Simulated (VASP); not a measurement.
A calculation with VASP 6.6.1 of GeS2 (native input, structure from a POSCAR):

INCAR

```
SYSTEM = GeS2
PREC     = Accurate       ! precision mode
ENCUT    = 520            ! plane-wave cutoff, eV
EDIFF    = 1E-7           ! SCF threshold, eV
ISMEAR   = 0              ! smearing method
SIGMA    = 0.05           ! smearing width, eV
LREAL    = .FALSE.        ! projectors in reciprocal space
LASPH    = .TRUE.         ! aspherical terms in the spheres
NELM     = 60             ! most SCF steps
ALGO     = Normal         ! electronic algorithm
ISIF     = 2              ! what is computed and relaxed
LWAVE    = .FALSE.        ! write WAVECAR
LCHARG   = .FALSE.        ! write CHGCAR
GGA      = PE             ! functional
```

File KPOINTS:

```
regular mesh
0
G
  8 8 3
  0 0 0
```

The input POSCAR:

```
GeS2
1.0
    3.4873495500      0.0000000000      0.0000000000
    0.0000000000      3.4873495500      0.0000000000
    0.0000000000      0.0000000000     11.3804262100
Ge S
2 4
Direct
    0.5000000000      0.5000000000      0.0000000000
    0.0000000000      0.0000000000      0.5000000000
    0.5000000000      0.0000000000      0.1234563400
    0.5000000000      0.0000000000      0.6234563400
    0.0000000000      0.5000000000      0.3765436600
    0.0000000000      0.5000000000      0.8765436600
```

Potentials or basis: VASP PAW PBE potentials, release 64 (Ge_d, S).

The run is started by

```sh
$ cat potpaw_PBE.64/Ge_d/POTCAR potpaw_PBE.64/S/POTCAR > POTCAR
$ mpirun -np 1 vasp_std > vasp.out
```

Measurements of this composition are mostly on another form, of space group No. 14.

Problem. Write the same calculation in another form: ASE script, structure by space group and Wyckoff sites.

Solution. As run:

File run.py:

```python
from ase.calculators.vasp import Vasp
from ase.dft.bandgap import bandgap
from ase.spacegroup import crystal

atoms = crystal(
    ['Ge', 'S'],
    basis=[[0.5, 0.5, 0.0], [0.5, 0.0, 0.12345634]],
    spacegroup=137,
    setting=1,
    cellpar=[3.48734955, 3.48734955, 11.38042621, 90.0, 90.0, 90.0],
    primitive_cell=True,
)
calc = Vasp(
    directory='calc',
    xc='pbe',
    pp='PBE',
    setups='recommended',
    prec='Accurate',
    encut=520,
    ediff=1e-07,
    ismear=0,
    sigma=0.05,
    lreal=False,
    lasph=True,
    nelm=100,
    algo='Normal',
    isif=2,
    lwave=False,
    lcharg=False,
    kpts=[8, 8, 3],
    gamma=True,
    nbands=35,
)
atoms.calc = calc

print('energy (eV):', atoms.get_potential_energy())
print('free energy (eV):', atoms.get_potential_energy(force_consistent=True))
print('forces (eV/A):')
print(atoms.get_forces())
print('stress (eV/A^3, Voigt):', atoms.get_stress())
print('Fermi level (eV):', calc.get_fermi_level())
gap, top, bottom = bandgap(calc)
print('band gap (eV):', gap, 'from (spin, k, band)', top, 'to', bottom)
```

Potentials or basis: VASP PAW PBE potentials, release 64 (Ge_d, S).

The run is started by

```bash
$ python run.py
```

Both were run:

|  | native input, structure from a POSCAR | ASE script, structure by space group and Wyckoff sites |
| --- | --- | --- |
| Pressure | 2.2 GPa | 2.2 GPa |
| Largest force | 0.271 eV/Å | 0.271 eV/Å |
| Band gap on the k mesh | 1.17 eV, indirect (least direct gap 1.41 eV) | 1.17 eV, indirect (least direct gap 1.41 eV) |

Keys that steer only the numerical path or the files written may differ.

Caveat: an odd mesh through Γ misses points on the zone boundary, where band edges often lie; this functional lacks dispersion, which binds the layers, so the pressure and a relaxed spacing across them are unreliable.

Run times: of two timed runs behind this (PBE single point; inputs of 6 atoms), the shorter took 2.4 min of wall time and the longer 4.2 min, on one MPI rank of Intel Xeon Platinum 8375C (Ice Lake). The hosts were shared with other jobs, which can slow a run.
